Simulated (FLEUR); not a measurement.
# TaC (Fm-3m) in FLEUR: further runs

One crystal, TaC, is run at these levels: LDA; tasks: equation of state.

All numbers are computed with FLEUR MaX-R8.1 (later development tree); they aren't measurements. Logs are shortened: lines on timing, memory, paths and dates and some standing lists are left out, and cuts for length are marked.

### Step 1. The structure

The structure is cubic, space group Fm-3m (No. 225). Conventional cell: a = 4.446 Å, b = 4.446 Å, c = 4.446 Å, α = 90.00°, β = 90.00°, γ = 90.00°. Ta (site symmetry m-3m) has 6 C at 2.22 Å as nearest neighbours. C (site symmetry m-3m) has 6 Ta at 2.22 Å as nearest neighbours.

### Step 2. Equation of state, LDA, 10.33 Å³/atom (volume scaled by 0.94)

inp.xml reads:

```xml
<?xml version="1.0" encoding="UTF-8" standalone="no"?>
<fleurInput fleurInputVersion="0.39">
   <comment>
      TaC                                                                                                 
   </comment>
   <calculationSetup>
      <cutoffs Kmax="5.0" Gmax="15.5" GmaxXC="15.5" numbands="0"/>
      <scfLoop itmax="60" minDistance="0.00001" maxIterBroyd="15" imix="Anderson" alpha="0.05" precondParam="0.0" spinf="2.0" sdNocoIR="T"/>
      <coreElectrons ctail="T" frcor="F" kcrel="0" coretail_lmax="0"/>
      <xcFunctional name="vwn" relativisticCorrections="F"/>
      <magnetism jspins="1"/>
      <soc l_soc="F" theta="0.0" phi="0.0" spav="F"/>
      <expertModes spex="0" secvar="F"/>
      <geometryOptimization l_f="F" forcealpha="1.0" forcemix="BFGS" epsdisp="0.00001" epsforce="0.00001"/>
      <ldaU l_linMix="F" mixParam="0.05" spinf="1.0"/>
   </calculationSetup>
   <cell>
      <bzIntegration valenceElectrons="31.0" mode="hist" fermiSmearingEnergy="0.00183747">
         <kPointListSelection listName="default-1"/>
         <!-- k-points included here -->
         <xi:include xmlns:xi="http://www.w3.org/2001/XInclude" href="kpts.xml"> </xi:include>
      </bzIntegration>
      <!-- symmetry operations included here -->
      <xi:include xmlns:xi="http://www.w3.org/2001/XInclude" href="sym.xml"> </xi:include>
      <bulkLattice scale="0.9795861087">
         <bravaisMatrix>
            <row-1>    0.0000000000000000     4.2008611749857998     4.2008611749857998</row-1>
            <row-2>    4.2008611749857998     0.0000000000000000     4.2008611749857998</row-2>
            <row-3>    4.2008611749857998     4.2008611749857998     0.0000000000000000</row-3>
         </bravaisMatrix>
      </bulkLattice>
   </cell>
   <atomSpecies>
      <species name="Tantalum (Ta)" element="Ta" atomicNumber="73">
         <mtSphere radius="2.33" gridPoints="793" logIncrement="0.017"/>
         <atomicCutoffs lmax="10" lnonsphr="10"/>
         <electronConfig flipSpins="F">
            <coreConfig>(1s1/2) (2s1/2) (2p1/2) (2p3/2) (3s1/2) (3p1/2) (3p3/2) (4s1/2) (3d3/2) (3d5/2) (4p1/2) (4p3/2) (4d3/2) (4d5/2)</coreConfig>
            <valenceConfig>(5s1/2) (5p1/2) (5p3/2) (6s1/2) (4f5/2) (4f7/2) (5d3/2) (5d5/2)</valenceConfig>
            <stateOccupation state="(5d3/2)" spinUp="0.600000" spinDown="0.600000"/>
            <stateOccupation state="(5d5/2)" spinUp="0.900000" spinDown="0.900000"/>
         </electronConfig>
         <energyParameters s="6" p="6" d="5" f="4"/>
         <lo type="SCLO" l="0" n="5" eDeriv="0"/>
         <lo type="SCLO" l="1" n="5" eDeriv="0"/>
         <lo type="SCLO" l="2" n="5" eDeriv="2"/>
         <lo type="SCLO" l="3" n="4" eDeriv="2"/>
      </species>
      <species name="Carbon (C)" element="C" atomicNumber="6">
         <mtSphere radius="1.44" gridPoints="493" logIncrement="0.021"/>
         <atomicCutoffs lmax="8" lnonsphr="8"/>
         <electronConfig flipSpins="F">
            <coreConfig>(1s1/2)</coreConfig>
            <valenceConfig>(2s1/2) (2p1/2) (2p3/2)</valenceConfig>
            <stateOccupation state="(2p1/2)" spinUp="0.333333" spinDown="0.333333"/>
            <stateOccupation state="(2p3/2)" spinUp="0.666667" spinDown="0.666667"/>
         </electronConfig>
         <energyParameters s="2" p="2" d="3" f="4"/>
         <lo type="SCLO" l="0" n="2" eDeriv="2"/>
         <lo type="SCLO" l="1" n="2" eDeriv="2"/>
         <lo type="SCLO" l="2" n="3" eDeriv="2"/>
      </species>
   </atomSpecies>
   <atomGroups>
      <atomGroup species="Tantalum (Ta)">
         <relPos label="                   1">.0000000000 .0000000000 .0000000000</relPos>
         <force calculate="T" relaxXYZ="TTT"/>
      </atomGroup>
      <atomGroup species="Carbon (C)">
         <relPos label="                   2">1.000/2.000 1.000/2.000 1.000/2.000</relPos>
         <force calculate="T" relaxXYZ="TTT"/>
      </atomGroup>
   </atomGroups>
   <output dos="F" band="F" slice="F">
      <checks vchk="F" cdinf="F"/>
      <bandDOS minEnergy="-.5*Htr" maxEnergy="0.5*Htr" sigma="0.015" storeEVData="T"/>
      <vacuumDOS vacdos="F" integ="F" star="F" nstars="0" locx1="0.0" locy1="0.0" locx2="0.0" locy2="0.0" nstm="0" tworkf="0.0"/>
      <unfoldingBand unfoldBand="F" supercellX="1" supercellY="1" supercellZ="1"/>
      <plotting iplot="0" polar="F">
         <plot TwoD="T" vec1="  1.0  0.0  0.0" vec2="  0.0  1.0  0.0" vec3="  0.0  0.0  1.0" zero="  0.0  0.0  0.0" file="plot"/>
      </plotting>
      <chargeDensitySlicing numkpt="0" minEigenval="0.0" maxEigenval="0.0" nnne="0" pallst="F"/>
      <specialOutput eonly="F"/>
      <moessbauerParams electricFieldGradient="T" isomerShift="T" coreHyperfine="T" valenceHyperfine="T"/>
      <magneticCircularDichroism mcd="F" energyLo="-10.0" energyUp="0.0"/>
   </output>
  <!-- We include the file relax.xml here to enable relaxations (see documentation) -->
  <xi:include xmlns:xi="http://www.w3.org/2001/XInclude" href="relax.xml"> <xi:fallback/> </xi:include>
</fleurInput>
```

Potentials or basis: all-electron, FLAPW.

On the command line:

```sh
inpgen -f crystal.txt -profile fastHighL
# inp.xml edited to the form shown
fleur_MPI
```

What it wrote:

```text
Welcome to FLEUR        (www.flapw.de)
      MaX-Release 8.1          (www.max-centre.eu)

 ========== k-point set info ==========
 Selected k-point list: default-1
 k-point list type: mesh
 10 x 10 x 10
 Number of k points: 47

 ------------Calculation Setup---------------------------
 Number of MPI-tasks      :            1
 Number of PE/node        :            1
 Number of OMP-threads    :            1
 Most efficient MPI parallelization for:
           1          47
 Additional eigenvalue parallelization possible
 Number of basis functions:          360
 Approximate size of matrices (H+S) per k-point:         0.002 GB
 --------------------------------------------------------
 Iteration:     1   Distance:      27.91781204 me/bohr^3
 Iteration:     2   Distance:      23.78227962 me/bohr^3
 Iteration:     3   Distance:       8.63096082 me/bohr^3
 Iteration:     4   Distance:       6.62360603 me/bohr^3
 Iteration:     5   Distance:       3.80997405 me/bohr^3
 Iteration:     6   Distance:       1.46049033 me/bohr^3
 Iteration:     7   Distance:       0.38725497 me/bohr^3
 Iteration:     8   Distance:       0.07337047 me/bohr^3
 Iteration:     9   Distance:       0.03762455 me/bohr^3
 Iteration:    10   Distance:       0.00705805 me/bohr^3
 Iteration:    11   Distance:       0.00506254 me/bohr^3
 Iteration:    12   Distance:       0.00076145 me/bohr^3
 Iteration:    13   Distance:       0.00004297 me/bohr^3
 Iteration:    14   Distance:       0.00001489 me/bohr^3
 Iteration:    15   Distance:       0.00000115 me/bohr^3

 ********************************************************************
 Run finished successfully
 Stop message:
   all done
 ********************************************************************
```

out.xml (last iteration):

```text
<iteration numberForCurrentRun="   15" overallNumber="   15">
         <energyParameters units="Htr">
            <atomicEP atomType="1" spin="1" branch="6s" branchLowest="-1.79" branchHighest="2.90" value="0.3604860749"/>
            <atomicEP atomType="1" spin="1" branch="6p" branchLowest="-0.46" branchHighest="3.96" value="0.4892599352"/>
            <atomicEP atomType="1" spin="1" branch="5d" branchLowest="-7.29" branchHighest="1.30" value="0.5307636608"/>
            <atomicEP atomType="1" spin="1" branch="4f" branchLowest="-9.99" branchHighest="-0.06" value="-0.0342136924"/>
            <loAtomicEP atomType="1" spin="1" branch="5s" branchLowest="-18.94" branchHighest="-1.79" value="-1.8362729714"/>
            <loAtomicEP atomType="1" spin="1" branch="5p" branchLowest="-13.82" branchHighest="-0.46" value="-0.6324287856"/>
            <loAtomicEP atomType="1" spin="1" branch="5d" branchLowest="-7.29" branchHighest="1.30" value="0.5283860391"/>
            <loAtomicEP atomType="1" spin="1" branch="4f" branchLowest="-9.99" branchHighest="-0.06" value="-0.0585227027"/>
            <atomicEP atomType="2" spin="1" branch="2s" branchLowest="-8.98" branchHighest="2.46" value="0.0633383457"/>
            <atomicEP atomType="2" spin="1" branch="2p" branchLowest="-9.99" branchHighest="2.21" value="0.2718367539"/>
            <atomicEP atomType="2" spin="1" branch="3d" branchLowest="-9.99" branchHighest="6.34" value="0.4848498461"/>
            <atomicEP atomType="2" spin="1" branch="4f" branchLowest="-9.99" branchHighest="10.48" value="0.6448572217"/>
            <loAtomicEP atomType="2" spin="1" branch="2s" branchLowest="-8.98" branchHighest="2.46" value="0.0633383457"/>
            <loAtomicEP atomType="2" spin="1" branch="2p" branchLowest="-9.99" branchHighest="2.21" value="0.2718181262"/>
            <loAtomicEP atomType="2" spin="1" branch="3d" branchLowest="-9.99" branchHighest="6.34" value="0.4848504277"/>
         </energyParameters>
         <eigenvalues>
            <eigenvaluesAt spin="1" ikpt="1" k_x="0.00000000" k_y="0.00000000" k_z="0.00000000">
                      -1.8385162193       -0.5970904807       -0.5970904807       -0.5970904807       -0.0661747092
                      -0.0661747092       -0.0661747092       -0.0661023106       -0.0638659662       -0.0638659662
                      -0.0638659662        0.1260211867        0.6259691138        0.6259691138        0.6259691138
                       0.6634985189        0.6634985189        0.6634985189        0.7068973722        0.7068973722
                       0.9567663122        1.0482067037        1.6151054120        1.6151054120
            </eigenvaluesAt>
            <eigenvaluesAt spin="1" ikpt="2" k_x="0.00000000" k_y="0.00000000" k_z="0.10000000">
                      -1.8382889323       -0.6005779163       -0.5974273763       -0.5974273763       -0.0662382853
                      -0.0660360693       -0.0660360693       -0.0659853027       -0.0640252377       -0.0640252377
                      -0.0638611724        0.1374724874        0.5820060682        0.5990177974        0.5990177974
[... 51 lines left out ...]
         </allElectronCharges>
         <moessbauerParams unitsHFF="kG" unitsIS="e/bohr^3" unitsEFG="Htr/bohr^2">
            <coreIsomerShift atomType="1" isTotal="1389397.31139">
               <shell n="1" l="0" isomerShift="1165157.79153"/>
               <shell n="2" l="0" isomerShift="165322.98770"/>
               <shell n="2" l="1" isomerShift="9751.73493"/>
               <shell n="3" l="0" isomerShift="36997.46004"/>
               <shell n="3" l="1" isomerShift="2437.44414"/>
               <shell n="4" l="0" isomerShift="9141.77051"/>
               <shell n="3" l="2" isomerShift="0.00094"/>
               <shell n="4" l="1" isomerShift="588.12138"/>
               <shell n="4" l="2" isomerShift="0.00023"/>
            </coreIsomerShift>
            <coreIsomerShift atomType="2" isTotal="121.65314">
               <shell n="1" l="0" isomerShift="121.65314"/>
            </coreIsomerShift>
            <isomerShift atomType="1" nucleusRadius="0.0001336" averageDensity="1391037.99544"/>
            <isomerShift atomType="2" nucleusRadius="0.0000541" averageDensity="126.42988"/>
            <electricFieldGradient atomType="1" VXX="0.00000" VYY="0.00000" VZZ="0.00000" asymParam="0.00000">
            </electricFieldGradient>
            <electricFieldGradient atomType="2" VXX="0.00000" VYY="0.00000" VZZ="0.00000" asymParam="0.00000">
            </electricFieldGradient>
         </moessbauerParams>
         <totalEnergy                                    value="   -15654.8035559493" units="Htr">
            <sumOfEigenvalues                            value="    -9550.0745456382">
               <coreElectrons value="-9545.8653048037"/>
               <valenceElectrons value="-4.2092408345"/>
            </sumOfEigenvalues>
            <densityCoulombPotentialIntegral value="-26700.4233693938"/>
            <densityEffectivePotentialIntegral value="-27116.6068555215"/>
            <chargeDenXCDenIntegral value="-313.5977284108"/>
            <FockExchangeEnergyValence value="0.0000000000"/>
            <FockExchangeEnergyCore value="0.0000000000"/>
            <atomTypeDependentContributions atomType="1">
               <electronNucleiInteractionDifferentMTs value="19455.0094566873"/>
               <MadelungTerm value="-55.9193231962"/>
            </atomTypeDependentContributions>
            <atomTypeDependentContributions atomType="2">
               <electronNucleiInteractionDifferentMTs value="41.9676463265"/>
               <MadelungTerm value="-4.6300265148"/>
            </atomTypeDependentContributions>
            <tkbTimesEntropy value="0.0000727973"/>
            <freeEnergy value="-15654.8036287466"/>
            <extrapolationTo0K value="-15654.8035923479"/>
         </totalEnergy>
         <densityConvergence units="me/bohr^3">
            <chargeDensity spin="1" distance="0.0000011492"/>
         </densityConvergence>
      </iteration>
```

Run time: 23 s. Hardware: 1 thread of Intel Xeon 6975P-C (Granite Rapids), shared host; peak memory 0.06 GiB.

What came out:

- Free energy: -425988.9081 eV
- Band gap on the k mesh: none (metal or under the smearing width)
- Valence electrons inside the program's atomic spheres: Ta 24.53; C 2.32 (radii Ta 2.33, C 1.44 bohr)

### Step 3. Equation of state, LDA, 10.55 Å³/atom (volume scaled by 0.96)

Edit inp.xml of step 2 so:

```diff
@@ -24,3 +24,3 @@
       <xi:include xmlns:xi="http://www.w3.org/2001/XInclude" href="sym.xml"> </xi:include>
-      <bulkLattice scale="0.9795861087">
+      <bulkLattice scale="0.9864848297">
          <bravaisMatrix>
```

Potentials or basis: all-electron, FLAPW.

On the command line:

```sh
inpgen -f crystal.txt -profile fastHighL
# inp.xml edited to the form shown
fleur_MPI
```

Wall time 23 s (1 thread of Intel Xeon 6975P-C (Granite Rapids), shared host); peak memory 0.06 GiB.

Results (log left out):

```
Free energy                                           : -425988.9374 eV
Band gap on the k mesh                                : none (metal or under the smearing width)
Valence electrons inside the program's atomic spheres : Ta 24.48; C 2.30 (radii Ta 2.33, C 1.44 bohr)
```

### Step 4. Equation of state, LDA, 10.99 Å³/atom

Edit inp.xml of step 3 so:

```diff
@@ -24,3 +24,3 @@
       <xi:include xmlns:xi="http://www.w3.org/2001/XInclude" href="sym.xml"> </xi:include>
-      <bulkLattice scale="0.9864848297">
+      <bulkLattice scale="1.0000000000">
          <bravaisMatrix>
```

On the command line:

```sh
inpgen -f crystal.txt -profile fastHighL
# inp.xml edited to the form shown
fleur_MPI
```

Wall time 25 s (1 thread of Intel Xeon 6975P-C (Granite Rapids), shared host); peak memory 0.06 GiB.

Results (log left out):

```
Free energy                                           : -425988.9321 eV
Band gap on the k mesh                                : none (metal or under the smearing width)
Valence electrons inside the program's atomic spheres : Ta 24.40; C 2.27 (radii Ta 2.33, C 1.44 bohr)
```

### Step 5. Equation of state, LDA, 11.42 Å³/atom (volume scaled by 1.04)

Edit inp.xml of step 4 so:

```diff
@@ -24,3 +24,3 @@
       <xi:include xmlns:xi="http://www.w3.org/2001/XInclude" href="sym.xml"> </xi:include>
-      <bulkLattice scale="1.0000000000">
+      <bulkLattice scale="1.0131594038">
          <bravaisMatrix>
```

On the command line:

```sh
inpgen -f crystal.txt -profile fastHighL
# inp.xml edited to the form shown
fleur_MPI
```

Run time: 25 s. Hardware: 1 thread of Intel Xeon 6975P-C (Granite Rapids), shared host; peak memory 0.06 GiB.

The run converged. Its results:

| Property | Result |
| --- | --- |
| Free energy | -425988.8556 eV |
| Band gap on the k mesh | none (metal or under the smearing width) |
| Valence electrons inside the program's atomic spheres | Ta 24.33; C 2.23 (radii Ta 2.33, C 1.44 bohr) |

### Step 6. Equation of state, LDA, 11.64 Å³/atom (volume scaled by 1.06)

Edit inp.xml of step 5 so:

```diff
@@ -24,3 +24,3 @@
       <xi:include xmlns:xi="http://www.w3.org/2001/XInclude" href="sym.xml"> </xi:include>
-      <bulkLattice scale="1.0131594038">
+      <bulkLattice scale="1.0196128224">
          <bravaisMatrix>
```

Potentials or basis: all-electron, FLAPW.

On the command line:

```sh
inpgen -f crystal.txt -profile fastHighL
# inp.xml edited to the form shown
fleur_MPI
```

It took 27 s on 1 thread of Intel Xeon 6975P-C (Granite Rapids), shared host; peak memory 0.06 GiB.

It converged, with:

| Quantity | Value |
| --- | --- |
| Free energy | -425988.7951 eV |
| Band gap on the k mesh | none (metal or under the smearing width) |
| Valence electrons inside the program's atomic spheres | Ta 24.29; C 2.22 (radii Ta 2.33, C 1.44 bohr) |

### Step 7. Equation of state, LDA

Potentials or basis: all-electron, FLAPW.

This step only gathers the single runs of the series.

What came out:

```
Equilibrium volume                      : 10.73 Å³/atom
Bulk modulus                            : 357 GPa
Pressure derivative of the bulk modulus : 4.2 (rough: it moves with the points fitted)
```

Energy against volume, from the lowest point:
```
volume (Å³/atom)  energy (meV/atom)
          10.326              14.60
          10.546               0.00
          10.985               2.62
          11.425              40.85
          11.645              71.12
```
